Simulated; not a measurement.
SrNbO3: the effect of Hubbard term

SrNbO3:

```
Nb Sr O
1.0
     4.06969    0.00000    0.00000
     0.00000    4.06969    0.00000
     0.00000    0.00000    4.06969
Nb Sr O
1 1 3
Direct
  0.00000 0.00000 0.00000
  0.50000 0.50000 0.50000
  0.50000 0.00000 0.00000
  0.00000 0.00000 0.50000
  0.00000 0.50000 0.00000
```

The cell comes from a database or a generator and needn't be the stable form of this composition.

Alike in all runs:

* Program: an electronic-structure code
* Task: projected density of states
* Functional: PBEsol
* Potentials or basis: built-in PAW
* Cutoff: 420 eV
* Density cutoff: 1680 eV
* k mesh: 7 × 7 × 7
* Occupations: fermi-dirac, width 0.05 eV
* Spin: no spin polarisation
* Hubbard projectors: ortho-atomic (the default)
* Double counting: fll (the default)

Problem. One run gave: pressure -4.4 GPa. Which Hubbard term did it use?
A. Nb d U = 1 eV
B. Nb d U = 2 eV
C. Nb d U = 6 eV
D. Nb d U = 3 eV
E. Nb d U = 8 eV

Solution. E.

| Hubbard term | pressure (GPa) |
| --- | --- |
| none | -6.8 |
| Nb d U = 1 eV | -6.5 |
| Nb d U = 2 eV | -6.3 |
| Nb d U = 3 eV | -6.0 |
| Nb d U = 4 eV | -5.7 |
| Nb d U = 5 eV | -5.4 |
| Nb d U = 6 eV | -5.1 |
| Nb d U = 8 eV | -4.4 |

Caveats: an odd number of electrons without spin polarisation forces a metal; a magnetic or distorted state may lie lower; the PAW data sets come from PBE, with cores solved anew for the run's functional, which leaves a small shift of forces and pressure; U without spin polarisation on a metal has little footing (some runs).

Not every run made on this cell is shown here.

Timing: 8 timed runs behind this (inputs of 5 atoms) took 7.7 to 14 s of wall time each (median 12 s), on 2 threads of Intel Xeon at 2.5 GHz (Skylake/Cascade Lake). Launch command: `dft run input.yaml --threads 2 --pin off --max-ram 5632MiB --backend cpu --events-out ev --progress --plain --runs-dir out`. The hosts were shared, so the times are rough. The program was a development build.
